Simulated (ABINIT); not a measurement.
The system is ZrO2.

```
CELL_PARAMETERS angstrom
0.00000 2.54507 2.54507
2.54507 0.00000 2.54507
2.54507 2.54507 0.00000
ATOMIC_POSITIONS crystal
Zr 0.00000 0.00000 0.00000
O 0.75000 0.75000 0.75000
O 0.25000 0.25000 0.25000
```

Measurements of this composition are mostly on another form, of space group No. 14.

Base run:

```yaml
Program: ABINIT 10.8.3 (patched build)
Functional: LDA
Potentials_or_basis: PseudoDojo NC SR LDA v0.4.1 standard
Cutoff: 1143 eV
k_mesh: 9 × 9 × 9
Occupations: fermi-dirac, width 0.05 eV
Spin: no spin polarisation
```

Its results: band gap on the k mesh 3.30 eV, indirect (least direct gap 3.80 eV); pressure -9.8 GPa.

Question: After a change of settings the same cell gave: band gap on the k mesh 3.34 eV, indirect (least direct gap 3.83 eV); pressure -4.1 GPa. Which change was it?
A. functional from LDA to PBE; potentials or basis from PseudoDojo NC SR LDA v0.4.1 standard to SG15 NC PBE v1.2
B. potentials or basis from PseudoDojo NC SR LDA v0.4.1 standard to JTH PAW LDA v2.0; cutoff from 1143 eV to 626 eV; k mesh from 9 × 9 × 9 to 12 × 12 × 12
C. functional from LDA to PBEsol; potentials or basis from PseudoDojo NC SR LDA v0.4.1 standard to PseudoDojo NC SR PBEsol v0.4.1 standard
D. functional from LDA to PBE; potentials or basis from PseudoDojo NC SR LDA v0.4.1 standard to JTH PAW PBE v2.0; cutoff from 1143 eV to 626 eV

Answer: C.

Wall times with 3 atoms in the input: PBE single point, 26 s; LDA single point, 45 s; PBEsol band structure (2 runs), 80 s to 2.5 min each; PBE band structure, 2.3 min; LDA band structure, 3.1 min. They ran on one thread of Arm Neoverse V1. Launch command: `abinit run.abi > log 2>&1`. Each time covers all that its run computed. The hosts were shared with other jobs, which can slow a run.
